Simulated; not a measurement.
# MnAu (P4/mmm) in the unnamed code: single point with HSE06

Aim: the single point of MnAu with HSE06.

All numbers are computed with the unnamed code; they aren't measurements. Logs are shortened: lines on timing, memory, paths and dates and some standing lists are left out, and cuts for length are marked.

## 1. The crystal as given

The structure is tetragonal, space group P4/mmm (No. 123). Conventional cell: a = 3.189 Å, b = 3.189 Å, c = 3.310 Å, α = 90.00°, β = 90.00°, γ = 90.00°. Around Au (site symmetry 4/mmm) lie 8 Mn at 2.80 Å and 4 Au at 3.19 Å. Mn (site symmetry 4/mmm) is surrounded by 8 Au at 2.80 Å and 4 Mn at 3.19 Å.

The cell comes from a database or a generator and needn't be the stable form of this composition.

## 2. Single point, HSE06, non-collinear spin, ferromagnetic start, spin-orbit coupling

The input, input:

```
crystal:
  lattice:
    - [3.188725, 0.0, 0.0]
    - [0.0, 3.188725, 0.0]
    - [0.0, 0.0, 3.309863]
  atoms:
    - { symbol: Au, position: [0.0, 0.0, 0.0] }
    - { symbol: Mn, position: [0.5, 0.5, 0.5], spin: 3.999, spin_axis: [2.828, 2.828, 0.0] }
hamiltonian:
  xc: hse06
  pseudopotentials: { kind: paw_fr }
magnetization:
  noncollinear: true
  spin_orbit: true
kpoints:
  mp_grid: { grid: [4, 4, 4] }
scf:
  occupations: { method: fermi_dirac, width: 0.05 }
output:
  forces: true
  stress: true
  eigenvalues: true
```

Potentials or basis: unnamed-code PAW.

Log:

```text
Warning: output.stress: scf.convergence.dr2_threshold = 1e-7 eV (the SCF's general default) is looser than the 2e-10 eV advised for a printed stress (1e-10 eV for each atom of the cell: 2). What an SCF threshold leaves in a stress goes as its square root, and in the free energy as the threshold itself, and one threshold admits the most on a small cell: of the crystals measured, under no hybrid functional and no lock of the moments, on runs that ended without the residual-converged pass, on stresses that held no estimate of that error, the worst erred by over 100 MPa in a component at 1e-7 eV an atom and by under 5 at 1e-10. Set scf.convergence.dr2_threshold to 2e-10 eV or tighter. The threshold is an SCF's pass mark: one that does not reach it within its budget of iterations ends unconverged, or closes short of it on a stop that the run arms, and scf.convergence.dr2_threshold's page says what that costs each kind of run
Warning: output.stress: scf.exx.energy_threshold = 1e-6 eV is looser than the 2e-8 eV advised for a stress under a hybrid functional (1e-8 eV for each atom of the cell: 2). Every SCF of the exchange loop can meet its threshold on dr2 while the loop round them stops early: no threshold on dr2 bounds what that leaves in the stress. Set scf.exx.energy_threshold to 2e-8 eV or tighter. The threshold is the loop's pass mark: a loop that does not reach it within its budget of cycles ends unconverged, and scf.exx.energy_threshold's page has the law
GPUs: using 1 of 1 available (devices: 1).
Engine: dft, x86_64-unknown-linux-gnu
Pseudopotentials: kind: paw_fr
Pseudopotential: Au, paw_fr, valence charge 19, recommended cutoff 420 eV (normal), Au.paw#standard-fr
Pseudopotential: Mn, paw_fr, valence charge 15, recommended cutoff 420 eV (normal), Mn.paw#standard-fr
Functional definition: HSE06
  parameter a = 0.25
  parameter omega = 0.11/bohr
  exchange = pbe_x - a*pbe_x_sr(omega) + a*exact_x_sr(omega)
  correlation = pbe_c
device memory: the entry about to start is reckoned to put 1.0 GiB on a device that reports 52.6 GiB free (of which the cap on the GPU budget leaves the run 18.0 GiB)
GPU FFT provider: cuFFT
GPU libraries: cuBLAS 13.8.2, cuFFT 12.4.0, cuSOLVER 12.3.4
Crystal: 2 atoms, lattice volume = 33.655 Å³
Basis set: ecut = 420 eV, 675 PW (Γ), exchange–correlation on 48×48×48 points (8 copies of the dense FFT grid, shifted against one another)
Bands: 42, of which v1, the nominal top of the filled ones, is band 34 counted from 1 (33 counted from 0)
Symmetry: 4 space group operations + 4 with time reversal
Magnetic group: BNS 65.486 (UNI 584), of the structure as read, at distance tolerance 3.2e-5 Å
k-points: 21 of 64 (time reversal used)
Projection manifold: j_resolved (fully-relativistic pseudo-atomic orbitals)
Non-local potential: Au, projectors of the file, l = 0: 3, l = 1: 4, l = 2: 4, l = 3: 2
Non-local potential: Mn, projectors of the file, l = 0: 3, l = 1: 4, l = 2: 6, l = 3: 2
PAW form: soft (Blöchl's): semilocal exchange-correlation on the pseudo side does not see the compensation charge
PAW frozen core: Au, regenerated for the run's functional, and the local potential with it (the file was generated under x = pbe(κ = 0.804, μ = 0.2195149727645171), c = pbe(β = 0.06672455060314922))
PAW frozen core: Mn, regenerated for the run's functional, and the local potential with it (the file was generated under x = pbe(κ = 0.804, μ = 0.2195149727645171), c = pbe(β = 0.06672455060314922))
PAW one-centre angular grid: Au, 590 points (default); XC on 64 Gauss nodes
PAW one-centre angular grid: Mn, 590 points (default); XC on 96 Gauss nodes
Initial density: superposition of atomic densities (chi_scale 0.1, normalization cell, long waves kept (reshape's long-wave potential 0.00 eV rms))
Starting moments: Σ|m| = 3.999 μB on 1 of 2 sites
Initial wavefunctions: pseudopotential atomic-orbital guess
GPU buffer pool allocated for 13824 grid points (all kernels)
GPU transforms: local potential and band sums: pruned to the plane-wave sphere, on 24×24×24
Functional: x = pbe(κ = 0.804, μ = 0.2195149727645171), c = pbe(β = 0.06672455060314922), warm-up for x = pbe(κ = 0.804, μ = 0.2195149727645171) + 0.25 (exact − pbe) at short range (hse, ω = 0.20786987370883472 Å⁻¹), c = pbe(β = 0.06672455060314922); HSE06 as pw.x's `hse` composes it (authors' and Libxc's form: `xc: wpbeh`)
SCF iter   1: F=—  HF=-17106.376033 eV  |F-HF|=—  |Δ(HF+E_count)|=         —  Δρ=7.70e-1  dr2=2.80e2  dr2_m=1.40e1 (ungated)  ethr=1.00e-1  |M|=7.66e-1 ∫|m|=7.87e-1 μB  |m|>n=0.0e0 m-floor=0.0e0 τ_xc=1.3e-15 mc-row=0.0e0  β_m=0.30  ⟨swp⟩=5.1  Hψ=2861  notcnv=0
preconditioner: auto → none  [metal: Δε(μ)=0.039 eV  Ē_g=6.603 eV  σ=0.050 eV  W_gap=0.19  n_scr=6 (ndim 8)  ℏωp=27.2 eV  f_vac=0.000  D(μ)=2.34/eV (n_scr^D=26)  sad-step TF]
[... 63 lines left out ...]
Mixer restart at iter 8: flushing history
SCF iter   9: F=—  HF=-17064.564759 eV  |F-HF|=—  |Δ(HF+E_count)|=   8.63e-8  Δρ=1.34e-5  dr2=5.97e-9  dr2_m=2.86e-8  ethr=3.48e-12 (applied; sched 1.84e-12)  |M|=4.53e0 ∫|m|=4.77e0 μB  |m|>n=0.0e0 m-floor=0.0e0 τ_xc=1.3e-3 mc-row=0.0e0  β_m=0.95  ⟨swp⟩=6.2  Hψ=3469  notcnv=0  defer=8
SCF iter  10: F=-17064.564759 eV  HF=-17064.564759 eV  |F-HF|=9.09e-10  |Δ(HF+E_count)|=   3.85e-8  Δρ=2.18e-6  dr2=1.80e-9  dr2_m=6.71e-10  ethr=3.28e-12 (applied; sched 1.84e-12)  |M|=4.53e0 ∫|m|=4.77e0 μB  |m|>n=0.0e0 m-floor=0.0e0 τ_xc=1.3e-3 mc-row=0.0e0  ⟨swp⟩=5.6  Hψ=3037  notcnv=0  defer=8
SCF 3 converged in 10 iterations: F = -17064.564759 eV  dr2 = 1.80e-9
  Residual-converged pass: ⟨swp⟩=1.4  Hψ=895  notcnv=0  max |occ|·‖R‖ = 2.3e-6 eV (tolerance 2.4e-6 eV)  dr2=1.80e-9  dr2_m=6.71e-10  dr2_onsite=5.45e-10  max |Δocc| = 7.5e-14
hybrid outer 2: dexx = +1.275e-5 eV, tail = 3.04e-7 eV, Δε = 7.63e-3 eV (about 5.54e-4 eV left of the loop's levels)
GPU FFT provider: cuFFT
GPU libraries: cuBLAS 13.8.2, cuFFT 12.4.0, cuSOLVER 12.3.4
Projection manifold: j_resolved (fully-relativistic pseudo-atomic orbitals)
GPU buffer pool allocated for 13824 grid points (all kernels)
GPU transforms: local potential and band sums: pruned to the plane-wave sphere, on 24×24×24
Exchange kernel: α = 0.2500, screened, ω = 0.2079 Å⁻¹, Wigner–Seitz truncation, v(0) = 999.7981 eV·Å³, q-mesh 4×4×4, nearest image of the exchange supercell L = 12.75 Å, pair-density grid 15×15×15, without the augmentation charges, whose exchange is taken in its separable form by FFT convolution over the k-point mesh (sized by the pseudopotential files, 24×24×24 at the most), smooth part of the exact exchange by density-matrix convolution in up to 1.93 GiB of GPU memory as planned if the GPU has room (build and FFT work areas not counted)
Frozen-core exchange: fock
SCF iter   1: F=—  HF=-17064.564759 eV  |F-HF|=—  |Δ(HF+E_count)|=         —  Δρ=5.83e-6  dr2=6.25e-9  dr2_m=5.48e-9  ethr=4.46e-9  |M|=4.53e0 ∫|m|=4.77e0 μB  |m|>n=0.0e0 m-floor=0.0e0 τ_xc=1.3e-3 mc-row=0.0e0  β_m=0.30  ⟨swp⟩=7.4  Hψ=1992  notcnv=0
preconditioner: auto → none  [insulator: Δε(μ)=0.192 eV  Ē_g=9.249 eV  σ=0.050 eV  W_gap=0.67  n_scr=6 (ndim 8)  ℏωp=27.2 eV  f_vac=0.000  D(μ)=0.56/eV (n_scr^D=0)]
SCF iter   2: F=-17064.564759 eV  HF=-17064.564759 eV  |F-HF|=4.07e-10  |Δ(HF+E_count)|=   1.04e-8  Δρ=4.61e-6  dr2=1.88e-9  dr2_m=3.40e-9  ethr=1.64e-11  |M|=4.53e0 ∫|m|=4.77e0 μB  |m|>n=0.0e0 m-floor=0.0e0 τ_xc=1.3e-3 mc-row=0.0e0  ⟨swp⟩=5.4  Hψ=2590  notcnv=0  defer=6
SCF 4 converged in 2 iterations: F = -17064.564759 eV  dr2 = 1.88e-9
  Residual-converged pass: ⟨swp⟩=2.0  Hψ=1325  notcnv=0  max |occ|·‖R‖ = 2.3e-6 eV (tolerance 2.4e-6 eV)  dr2=1.88e-9  dr2_m=3.40e-9  dr2_onsite=2.13e-9  max |Δocc| = 6.5e-14
hybrid outer 3: dexx = +6.791e-9 eV, tail = 1.50e-8 eV, Δε = 3.01e-4 eV (about 1.89e-4 eV left of the loop's levels), ΔF = 0.00e0 eV/Å
hybrid SCF converged: 3 outer / 21 inner (+16 warm-up), last move |dexx| = 6.79e-9 eV, tail = 1.50e-8 eV
Magnetization: |M| = 4.5315 μB,  M = (+3.2043, +3.2043, -0.0000) μB
Absolute magnetization: 4.7739 μB (∫|m|, with the PAW one-centre terms)
  site 0: m = (+0.0512, +0.0512, -0.0000) μB, |m| = 0.0723 μB  (R = 1.15 Å)
  site 1: m = (+3.1150, +3.1150, +0.0000) μB, |m| = 4.4053 μB  (R = 1.15 Å)
Free energy (F): -17064.564759 eV
Frozen-core exchange: fock
Harris-Foulkes:  -17064.564759 eV  (|F-HF|=4.07e-10)
Internal energy: -17064.560399 eV  (E = F + TS)
E sigma→0 (E₀):  -17064.562579 eV
Entropy (-TS):   -0.004360 eV (-2.180 meV/atom)
Fermi energy:    16.835020 eV
--- Per-component energies (eV) ---
  E_band       = -589.738954
  E_kinetic    = 903.538775
  E_local      = -3753.932309  (includes V_loc(G=0)·N_el)
  E_nonlocal   = 312.107492
  E_hartree    = 1562.199082
  E_xc         = -271.740614
  E_vxc        = -331.694237  (∫ρ·V_xc dr)
  E_exx        = -137.191889  (= α·E_x^exact, valence–valence)
  E_paw        = -10950.525940  (= ΣΔE_a)
  E_vpaw       = -569.772819  (= ΣTr[D̂ρ^β])
  E_aug_tail   = 0.001378  (compensation charges beyond the density's cutoff)
  E_ewald      = -4726.945689
  E_core_change = -2.070687  (= ΣΔE_core)
  E_smearing   = -0.004360  (= −TS)
  E_closure    = 0.000000  (closes the sum)
  Σ components = -17064.564759   (vs F -17064.564759, Δ=0.00e0)
--- Forces (eV/Å), atoms counted from 1 ---
  atom   1  Au     0.00000000     0.00000000     0.00000000
  atom   2  Mn    -0.00000000     0.00000000     0.00000000
  max |Σ_I F_I| component: 6.94e-18 eV/Å
--- Stress (GPa, compression-positive) ---
        1.960582      -0.010775       0.000000
       -0.010775       1.960582       0.000000
        0.000000       0.000000      -2.302335
  P = ⅓ Tr σ = 0.5396 GPa (5.396 kbar)
--- Band table (eV; the first three rows and the last of 21) ---
  k-point 0: bands = ["-93.3940", "-93.2780", "-70.8494", "-64.8908", "-55.9497", "-55.8988", "-39.2479", "-39.1785", "-39.1276", "-39.0730", "-38.7107", "-38.2783", "-37.7814", "-32.1457", "-31.7184", "-31.3559", "6.6800", "6.9627", "9.0956", "9.1274", "9.6967", "9.7379", "11.0052", "11.1159", "11.3560", "11.7418", "12.0692", "12.4869", "12.8018", "12.8026", "13.4304", "13.7119", "13.8620", "19.5164", "19.6667", "20.8836", "20.9256", "20.9927", "22.4784", "22.8448", "23.9845", "24.1483"]
  k-point 1: bands = ["-93.3939", "-93.2780", "-70.8490", "-64.8901", "-55.9508", "-55.8999", "-39.2540", "-39.1782", "-39.1250", "-39.0798", "-38.7177", "-38.2806", "-37.7891", "-32.1528", "-31.7186", "-31.3635", "7.7484", "7.9875", "9.4835", "9.5783", "9.8672", "10.1682", "11.0879", "11.2431", "11.6109", "11.6224", "11.9630", "12.1868", "12.6309", "12.7246", "12.9764", "13.0447", "13.3570", "18.0254", "18.4092", "19.0627", "19.9623", "19.9842", "20.7567", "21.2883", "25.7311", "25.7454"]
  k-point 2: bands = ["-93.3937", "-93.2777", "-70.8484", "-64.8893", "-55.9517", "-55.9005", "-39.2593", "-39.1779", "-39.1218", "-39.0849", "-38.7245", "-38.2829", "-37.7966", "-32.1602", "-31.7188", "-31.3712", "9.1914", "9.2090", "10.0306", "10.0460", "10.5313", "11.1285", "11.1305", "11.1548", "11.8963", "11.8984", "11.9239", "11.9277", "12.3233", "12.3776", "12.7071", "12.8026", "13.7010", "14.0083", "14.1862", "18.5932", "19.3909", "19.3964", "20.5569", "21.3111", "29.2776", "29.3283"]
  k-point 20: bands = ["-93.3923", "-93.2763", "-70.8446", "-64.8845", "-55.9618", "-55.9107", "-39.2801", "-39.2190", "-39.1686", "-39.1111", "-38.7348", "-38.3083", "-37.8081", "-32.1701", "-31.7505", "-31.3827", "9.6703", "9.7338", "9.7955", "9.8320", "10.6660", "10.7134", "11.0389", "11.1555", "11.1802", "12.4961", "12.6021", "13.0657", "13.2418", "13.2521", "13.4101", "15.8956", "16.2050", "16.4918", "20.7116", "20.9690", "21.3967", "21.5258", "21.9471", "22.3621", "22.8757", "22.9688"]
```

Wall time 2 min (1 × NVIDIA H100 80GB HBM3 with 2 threads of AMD EPYC 7R13 (Zen 3), shared host); peak memory 1.9 GiB.

What came out:

```yaml
Free_energy: -17064.5648 eV
Pressure: 0.5 GPa
Band_gap_on_the_k_mesh: none (metal or under the smearing width)
```

Caveat: the k mesh is coarse (spacing up to 0.49 Å⁻¹), so the values aren't converged, least of all with exact exchange; moments are unreliable in this version under spin-orbit coupling with a hybrid or U, so they aren't listed; the magnetic or orbital state may not be the lowest; the PAW data sets come from PBE, with cores solved anew for the run's functional, which leaves a small shift of forces and pressure; the thresholds are loose for stress.
